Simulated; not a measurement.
**Conduction electrons in HfN (Fm-3m)**

```xyz
2
Lattice="0.0000 2.2627 2.2627 2.2627 0.0000 2.2627 2.2627 2.2627 0.0000" Properties=species:S:1:pos:R:3 pbc="T T T"
Hf    0.0000    0.0000    0.0000
N     2.2627    2.2627    2.2627
```

Level of theory, where no other is named: r²SCAN, all-electron LAPW, scalar-relativistic. k mesh 12×12×12, fine mesh 20×20×20, Fermi-Dirac smearing of 0.100 eV, basis error target 1 meV/atom. The cell was relaxed by PAW under this functional.

Levels and slopes are solved on a 20×20×20 mesh, and each state is taken as quadratic over its cell.

What is the density of states at the Fermi level, and which bare Sommerfeld coefficient follows?

N(E_F) = 0.301 states/eV/atom (both spins), so γ = (π²/3) k_B² N(E_F) = 0.709 mJ/(mol-atom K²) without electron-phonon or spin-fluctuation enhancement.

What Drude plasma energy and σ/τ do the band velocities give?

(ħω_p,α)² = (e²/ε₀VN_k) Σ_nkσ (∂E/∂k_α)² δ(E − E_F) gives ħω_p = (9.23, 9.23, 9.23) eV along x, y, z, and σ/τ = ε₀ω_p² = 17.4×10²⁰ Ω⁻¹m⁻¹s⁻¹ along x. Weighted by the density of states, the mean Fermi speed is 1.05×10⁶ m/s; the surface has an area of 22.4 Å⁻² for each spin direction.

Which bands cross the Fermi level, and what do they carry?

| band | filled part | N (states/eV/cell) | speed (10⁶ m/s) | 5th to 95th percentile | area (Å⁻²) | filling |
| --- | --- | --- | --- | --- | --- | --- |
| 1 | 0.49 | 0.525 | 1.14 | 0.29 to 1.37 | 21 | partly filled |
| 2 | 0.01 | 0.0513 | 0.454 | 0.32 to 0.64 | 0.821 | nearly empty |
| 3 | 0.00 | 0.0259 | 0.542 | 0.42 to 0.68 | 0.494 | nearly empty |

Map the plane k₃ = 1/2 of the mesh: how many bands lie under the Fermi level at each point, counted from the least on the plane?

k₁ runs to the right and k₂ upwards, each from −½ to ½ with 0 in the middle (the axes needn't be at right angles):
```
00000111111111110000
00000111111111110000
00000011111111100000
00000011111111000000
11100000111110000011
11111000000000000111
11111000000000001111
11111100000000011111
11111100000000011111
11111100000000011111
11111100000000011111
11111100000000011111
11111000000000001111
11110000000000001111
11100000111110000011
00000001111111100000
00000011111111100000
00000111111111110000
00000111111111110000
00000111111111110000
```

On PAW files the program sums the optical response inside the mesh cells, interband lines and its own Drude term. Where does ε₁ rise through zero (a sharp plasmon if ε₂ is small there), and how much light is reflected?

- Fine mesh: 20, 20, 20
- Window top: 20 eV
- Line width: 0.15 eV
- Drude damping: 0.2 eV
- ε₁ rises through zero at x: 3.55, 16.34, 17.05, 18.79 eV
- ε₂ there x: 1.34, 1.44, 1.7, 1.09
- Plasma energy (x, y, z): 9.302, 9.302, 9.302 eV
- Reflectivity at 1 eV, x-polarised: 0.9529
- Reflectivity at 2 eV, x-polarised: 0.925
- Reflectivity at 3 eV, x-polarised: 0.7089

The plasma energy here is the program's own sum at the run's smearing; it differs from the value above by up to 1 %, through mesh and smearing.

What does PAW give for the same cell?

N(E_F) = 0.301 states/eV/atom and ħω_p,x = 9.23 eV.

Caveats: no spin-orbit coupling on heavy atoms; these sums move with the mesh, by several per cent and more for small sheets; frozen-core PAW files fitted under PBE, their cores solved anew for the functional of the run.

Run times: of two timed runs behind this (r2SCAN band structure; inputs of 2 atoms), the shorter took 2.3 min of wall time and the longer 3.8 min, on one thread of Arm Neoverse V1. Launch command: `dft run input.yaml --threads 1 --pin off --max-ram 3072MiB --backend cpu --events-out ev --progress --plain --runs-dir out`. The hosts were shared with other jobs. The program was a development build.
